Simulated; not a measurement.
# CaHBr (P4/nmm): notebook

Aim: see how the results for CaHBr move with the level of theory and the settings. Levels: PBEsol, r2SCAN. Tasks: relaxation of cell and atoms.

All numbers are computed with an electronic-structure code; they aren't measurements. Logs are shortened: lines on timing, memory, paths and dates and some standing lists are left out, and cuts for length are marked.

## 1. The crystal as given

Symmetry: P4/nmm, No. 129, tetragonal system. Conventional cell: a = 3.858 Å, b = 3.858 Å, c = 7.911 Å, α = 90.00°, β = 90.00°, γ = 90.00°. Br (site symmetry 4mm) has 4 Ca at 3.11 Å and 4 H at 3.25 Å as nearest neighbours. Around Ca (site symmetry 4mm) lie 4 H at 2.22 Å. H (site symmetry -4m2) is surrounded by 4 Ca at 2.22 Å.

## 2. Relaxation of cell and atoms, PBEsol

input.yaml reads:

```yaml
crystal:
  lattice:
    - [3.858, 0.0, 0.0]
    - [0.0, 3.858, 0.0]
    - [0.0, 0.0, 7.911]
  atoms:
    - { symbol: Br, position: [0.5, 0.0, 0.33] }
    - { symbol: Br, position: [0.0, 0.5, 0.67] }
    - { symbol: Ca, position: [0.5, 0.0, 0.86] }
    - { symbol: Ca, position: [0.0, 0.5, 0.14] }
    - { symbol: H, position: [0.5, 0.5, 0.0] }
    - { symbol: H, position: [0.0, 0.0, 0.0] }
hamiltonian:
  xc: pbesol
  pseudopotentials: { kind: paw }
kpoints:
  mp_grid: { grid: [7, 7, 4] }
scf:
  occupations: { method: fermi_dirac, width: 0.05 }
output:
  forces: true
  stress: true
  eigenvalues: true
relax:
  f_tol: 0.01
  max_steps: 40
  cell: { stress_tol: 0.05 }
```

Potentials or basis: built-in PAW.

On the command line:

```bash
$ dft run input.yaml --threads 2 --pin off --max-ram 5632MiB --backend cpu --events-out ev --progress --plain --runs-dir out
```

Output:

```text
Warning: RAYON_NUM_THREADS=2 ignored (pool sized by the plan → 2); use --threads N
Engine: dft, x86_64-unknown-linux-gnu
Pseudopotentials: kind: paw
Pseudopotential: Br, paw, valence charge 7, recommended cutoff 420 eV (normal), Br.paw
Pseudopotential: Ca, paw, valence charge 10, recommended cutoff 420 eV (normal), Ca.paw
Pseudopotential: H, paw, valence charge 1, recommended cutoff 420 eV (normal), H.paw
Functional definition: PBEsol
  exchange = pbesol_x
  correlation = pbesol_c
Crystal: 6 atoms, lattice volume = 117.749 Å³
Basis set: ecut = 420 eV, 2323 PW (Γ), exchange–correlation on 54×54×108 points (8 copies of the dense FFT grid, shifted against one another)
Bands: 24, of which v1, the nominal top of the filled ones, is band 18 counted from 1 (17 counted from 0)
Symmetry: 16 space group operations
Space group: P4/nmm (ITA 129), of the structure as read, at distance tolerance 4.9e-5 Å
k-points: 30 of 196
Non-local potential: Br, projectors of the file, l = 0: 2, l = 1: 2, l = 2: 2
Non-local potential: Ca, projectors of the file, l = 0: 3, l = 1: 2, l = 2: 2
Non-local potential: H, projectors of the file, l = 0: 2, l = 1: 1
PAW form: soft (Blöchl's): semilocal exchange-correlation on the pseudo side does not see the compensation charge
PAW frozen core: Br, regenerated for the run's functional, and the local potential with it (the file was generated under x = pbe(κ = 0.804, μ = 0.2195149727645171), c = pbe(β = 0.06672455060314922))
PAW frozen core: Ca, regenerated for the run's functional, and the local potential with it (the file was generated under x = pbe(κ = 0.804, μ = 0.2195149727645171), c = pbe(β = 0.06672455060314922))
PAW one-centre angular grid: Br, 110 points (default); XC on 64 Gauss nodes
PAW one-centre angular grid: Ca, 110 points (default); XC on 64 Gauss nodes
PAW one-centre angular grid: H, 110 points (default); XC on 64 Gauss nodes
Initial density: superposition of atomic densities (neutral atoms: chi_scale 0, normalization atom), corrected by the library's trained network
Initial wavefunctions: pseudopotential atomic-orbital guess
Functional: x = pbesol(κ = 0.804, μ = 0.12345679012345678), c = pbesol(β = 0.046)
SCF iter   1: F=—  HF=-9099.712429 eV  |F-HF|=—  |Δ(HF+E_count)|=         —  Δρ=4.80e-3  dr2=2.20e-2  ethr=1.77e-3  ⟨swp⟩=9.4  Hψ=4423  notcnv=0
preconditioner: auto → none  [insulator: Δε(μ)=3.626 eV  Ē_g=9.101 eV  σ=0.050 eV  W_gap=1.00  n_scr=16 (ndim 8)  ℏωp=15.3 eV  f_vac=0.002  D(μ)=0.00/eV (n_scr^D=0)  ε∞_Penn≈3.8]
SCF iter   2: F=—  HF=-9099.706410 eV  |F-HF|=—  |Δ(HF+E_count)|=   6.02e-3  Δρ=1.71e-3  dr2=2.89e-3  ethr=6.11e-5  ⟨swp⟩=2.0  Hψ=1234  notcnv=0  defer=17
SCF iter   3: F=—  HF=-9099.706449 eV  |F-HF|=—  |Δ(HF+E_count)|=   3.85e-5  Δρ=6.41e-4  dr2=2.01e-3  ethr=8.02e-6  ⟨swp⟩=2.4  Hψ=1150  notcnv=0  defer=17
SCF iter   4: F=—  HF=-9099.705938 eV  |F-HF|=—  |Δ(HF+E_count)|=   5.11e-4  Δρ=2.33e-4  dr2=2.90e-5  ethr=5.58e-6  ⟨swp⟩=2.0  Hψ=885  notcnv=0  defer=17
SCF iter   5: F=—  HF=-9099.705967 eV  |F-HF|=—  |Δ(HF+E_count)|=   2.91e-5  Δρ=6.08e-5  dr2=4.90e-6  ethr=8.06e-8  ⟨swp⟩=3.0  Hψ=1207  notcnv=0  defer=21
SCF iter   6: F=—  HF=-9099.705968 eV  |F-HF|=—  |Δ(HF+E_count)|=   5.66e-7  Δρ=1.38e-5  dr2=1.52e-7  ethr=1.36e-8  ⟨swp⟩=2.5  Hψ=1030  notcnv=0  defer=21
SCF iter   7: F=-9099.705968 eV  HF=-9099.705968 eV  |F-HF|=1.05e-9  |Δ(HF+E_count)|=   5.43e-8  Δρ=2.34e-6  dr2=7.47e-9  ethr=2.78e-10  ⟨swp⟩=10.1  Hψ=3295  notcnv=0
SCF 1 converged in 7 iterations: F = -9099.705968 eV  dr2 = 7.47e-9
[... 80 lines left out ...]
SCF converged after 5 iterations
Free energy (F): -9099.935201 eV
Harris-Foulkes:  -9099.935201 eV  (|F-HF|=1.46e-11)
Internal energy: -9099.935201 eV  (E = F + TS)
E sigma→0 (E₀):  -9099.935201 eV
Fermi energy:    6.371356 eV
--- Per-component energies (eV) ---
  E_band       = -313.832038
  E_kinetic    = 852.121131
  E_local      = -2011.201869  (includes V_loc(G=0)·N_el)
  E_nonlocal   = 272.913323
  E_hartree    = 650.559062
  E_xc         = -814.952117
  E_vxc        = -574.735885  (∫ρ·V_xc dr)
  E_paw        = -6080.096762  (= ΣΔE_a)
  E_vpaw       = -154.044507  (= ΣTr[D̂ρ^β])
  E_aug_tail   = -0.002378  (compensation charges beyond the density's cutoff)
  E_ewald      = -1969.697720
  E_core_change = 0.422129  (= ΣΔE_core)
  E_smearing   = -0.000000  (= −TS)
  E_closure    = -0.000000  (closes the sum)
  Σ components = -9099.935201   (vs F -9099.935201, Δ=0.00e0)
--- Forces (eV/Å), atoms counted from 1 ---
  atom   1  Br     0.00000000    -0.00000000     0.00446266
  atom   2  Br     0.00000000     0.00000000    -0.00446266
  atom   3  Ca    -0.00000000     0.00000000     0.00253001
  atom   4  Ca    -0.00000000    -0.00000000    -0.00253001
  atom   5  H      0.00000000     0.00000000    -0.00000000
  atom   6  H      0.00000000    -0.00000000     0.00000000
  max |Σ_I F_I| component: 1.08e-19 eV/Å
--- Stress (GPa, compression-positive) ---
        0.038504       0.000000      -0.000000
        0.000000       0.038504      -0.000000
       -0.000000      -0.000000       0.033485
  P = ⅓ Tr σ = 0.0368 GPa (0.368 kbar)
--- Band table (eV; the first three rows and the last of 30) ---
  k-point 0: bands = ["-34.1962", "-34.1746", "-15.4196", "-15.2878", "-15.2666", "-15.2666", "-15.2145", "-15.2145", "-9.4600", "-9.1518", "0.4168", "2.8417", "3.1912", "3.1912", "3.2475", "3.5656", "3.5656", "4.2291", "8.3701", "9.0979", "9.7988", "9.7988", "10.2152", "10.2705"]
  k-point 1: bands = ["-34.1962", "-34.1746", "-15.4183", "-15.2893", "-15.2665", "-15.2665", "-15.2146", "-15.2146", "-9.4454", "-9.1667", "0.5361", "2.1211", "3.1833", "3.1833", "3.5748", "3.5748", "4.0064", "4.2317", "8.3156", "9.0746", "9.6642", "9.7949", "9.7949", "10.4488"]
  k-point 2: bands = ["-34.1962", "-34.1746", "-15.4170", "-15.2908", "-15.2665", "-15.2665", "-15.2146", "-15.2146", "-9.4290", "-9.1835", "0.7119", "1.6735", "3.1757", "3.1757", "3.5836", "3.5836", "4.2343", "4.4596", "8.2649", "8.7928", "9.7911", "9.7911", "9.8404", "10.1565"]
  k-point 29: bands = ["-34.1702", "-34.1691", "-15.4051", "-15.4004", "-15.3253", "-15.3068", "-15.3018", "-15.2866", "-8.9572", "-8.9429", "1.5023", "1.5530", "1.9816", "2.1106", "2.6922", "2.7442", "3.4529", "3.4595", "9.2388", "9.3770", "10.0810", "10.1827", "11.1585", "11.2867"]
--- Relaxed structure (7 steps of the walk, 7 accepted, 1 SCFs on fresh bases) ---
  F+E_penalty+E_count = -9099.93520085 eV   max|allowed force component| = 4.463e-3 eV/Å   (the final SCF, on the basis selected at the relaxed cell)
  cell:  # Å, volume = 114.7560 Å³
    - [3.8006156733527297, 4.168855024204462e-34, 0.0]
    - [4.168855024204462e-34, 3.80061567335273, 0.0]
    - [0.0, 0.0, 7.944520021161999]
  atoms:
    - { symbol: Br, position: [0.5000000000000001, 1.3771991875885807e-36, 0.3244536724114377] }
    - { symbol: Br, position: [-3.542530063649679e-36, 0.5, 0.6755463275885626] }
    - { symbol: Ca, position: [0.5000000000000001, 1.21876034299741e-38, 0.8394120432443029] }
    - { symbol: Ca, position: [2.697522892503892e-36, 0.5, 0.16058795675569723] }
    - { symbol: H, position: [0.5000000000000001, 0.5, 1.8273326970639982e-20] }
    - { symbol: H, position: [-3.152526753890081e-36, 1.3528239807286044e-36, 1.8273326970640226e-20] }
```

Wall time 62 s (2 threads of Intel Xeon at 2.50GHz (Skylake/Cascade Lake), shared host); peak memory 0.44 GiB.

What came out:

```
Free energy                            : -9099.9352 eV
Relaxed volume                         : 19.13 Å³/atom
Relaxed cell                           : a = 3.801 Å, b = 3.801 Å, c = 7.945 Å, α = 90.00°, β = 90.00°, γ = 90.00°
Space group after relaxing (to 0.05 Å) : P4/nmm (No. 129)
Energy gained by relaxing              : 38.2 meV/atom
Ionic steps                            : 8
Pressure after relaxing                : 0.0 GPa
Largest force after relaxing           : 0.004 eV/Å
Band gap on the k mesh                 : 3.81 eV, direct
```

Forces in eV/Å, atoms in the order of the input:
```
Br   0.000  0.000  0.004
Br   0.000  0.000 -0.004
Ca   0.000  0.000  0.003
Ca   0.000  0.000 -0.003
H    0.000  0.000  0.000
H    0.000  0.000  0.000
```

The path:
```
step  energy change (eV)  largest force (eV/Å)  volume (Å³)
   1              0.0000                1.1395       117.75
   2             -0.2011                0.2764       117.83
   3             -0.2273                0.0425       114.03
   4             -0.2292                0.0035       113.92
   5             -0.2295                0.0063       113.92
   6             -0.2298                0.0104       114.33
   7             -0.2299                0.0044       114.76
   8             -0.2292                0.0045       114.76
```

Final structure:
```yaml
crystal:
  lattice:
    - [3.80062, 0.00000, 0.00000]
    - [0.00000, 3.80062, 0.00000]
    - [0.00000, 0.00000, 7.94452]
  atoms:
    - { symbol: Br, position: [0.50000, 0.00000, 0.32445] }
    - { symbol: Br, position: [0.00000, 0.50000, 0.67555] }
    - { symbol: Ca, position: [0.50000, 0.00000, 0.83941] }
    - { symbol: Ca, position: [0.00000, 0.50000, 0.16059] }
    - { symbol: H, position: [0.50000, 0.50000, 0.00000] }
    - { symbol: H, position: [0.00000, 0.00000, 0.00000] }
```

Levels at points of the mesh, in eV from the valence-band top:
| k point | band 14 | band 15 | band 16 | band 17 | band 18 | band 19 | band 20 | band 21 | band 22 | band 23 |
| --- | --- | --- | --- | --- | --- | --- | --- | --- | --- | --- |
| (0.00, 0.00, 0.00) | -1.27 | -1.21 | -0.89 | -0.89 | -0.23 | 3.91 | 4.64 | 5.34 | 5.34 | 5.76 |
| (0.00, 0.00, -0.50) | -1.28 | -0.88 | -0.88 | -0.23 | 0.00 | 3.81 | 4.33 | 5.33 | 5.33 | 5.38 |

Caveat: odd divisions of the mesh miss points on the zone boundary, where band edges often lie, so the gap on the mesh can be too wide; the plane-wave basis is chosen anew once the cell has moved, so the energies of steps on either side of that aren't comparable; the PAW data sets come from PBE, with cores solved anew for the run's functional, which leaves a small shift of forces and pressure. A k mesh can miss the band edges.

## 3. Relaxation of cell and atoms, r2SCAN

input.yaml, as its differences from that of step 2:

```diff
@@ -13,3 +13,3 @@
 hamiltonian:
-  xc: pbesol
+  xc: r2scan
   pseudopotentials: { kind: paw }
@@ -23,2 +23,6 @@
   eigenvalues: true
+  write_density: true
+  write_potential: true
+  elf: true
+  volumetric_format: npy
 relax:
```

Potentials or basis: built-in PAW.

On the command line:

```bash
$ dft run input.yaml --threads 2 --pin off --max-ram 5632MiB --backend cpu --events-out ev --progress --plain --runs-dir out
```

It took 2.1 min on 2 threads of Intel Xeon at 2.50GHz (Skylake/Cascade Lake), shared host; peak memory 0.69 GiB.

Results (log left out):

| Property | Result |
| --- | --- |
| Free energy | -9270.1541 eV |
| Relaxed volume | 20.16 Å³/atom |
| Relaxed cell | a = 3.834 Å, b = 3.834 Å, c = 8.228 Å, α = 90.00°, β = 90.00°, γ = 90.00° |
| Space group after relaxing (to 0.05 Å) | P4/nmm (No. 129) |
| Energy gained by relaxing | 39.6 meV/atom |
| Ionic steps | 8 |
| Pressure after relaxing | 0.0 GPa |
| Band gap on the k mesh | 4.62 eV, direct |

Step by step:
```
step  energy change (eV)  largest force (eV/Å)  volume (Å³)
   1              0.0000                1.2474       117.75
   2             -0.2124                0.2741       120.06
   3             -0.2305                0.0360       118.38
   4             -0.2335                0.0101       118.87
   5             -0.2365                0.0268       120.01
   6             -0.2369                0.0083       120.55
   7             -0.2369                0.0020       120.94
   8             -0.2376                0.0019       120.94
```

Final structure:
```yaml
crystal:
  lattice:
    - [3.83378, 0.00000, 0.00000]
    - [0.00000, 3.83378, 0.00000]
    - [0.00000, 0.00000, 8.22810]
  atoms:
    - { symbol: Br, position: [0.50000, 0.00000, 0.32017] }
    - { symbol: Br, position: [0.00000, 0.50000, 0.67983] }
    - { symbol: Ca, position: [0.50000, 0.00000, 0.84265] }
    - { symbol: Ca, position: [0.00000, 0.50000, 0.15735] }
    - { symbol: H, position: [0.50000, 0.50000, 0.00000] }
    - { symbol: H, position: [0.00000, 0.00000, 0.00000] }
```

Levels at points of the mesh, in eV from the valence-band top:
```
            k point  band 16  band 17  band 18  band 19  band 20  band 21
 (0.00, 0.00, 0.00)    -0.77    -0.77    -0.05     4.69     5.41     6.03
(0.00, 0.00, -0.50)    -0.76    -0.05     0.00     4.62     5.17     6.03
```

Caveat: odd divisions of the mesh miss points on the zone boundary, where band edges often lie, so the gap on the mesh can be too wide; the plane-wave basis is chosen anew once the cell has moved, so the energies of steps on either side of that aren't comparable; the PAW data sets come from PBE, with cores solved anew for the run's functional, which leaves a small shift of forces and pressure. A k mesh can miss the band edges.
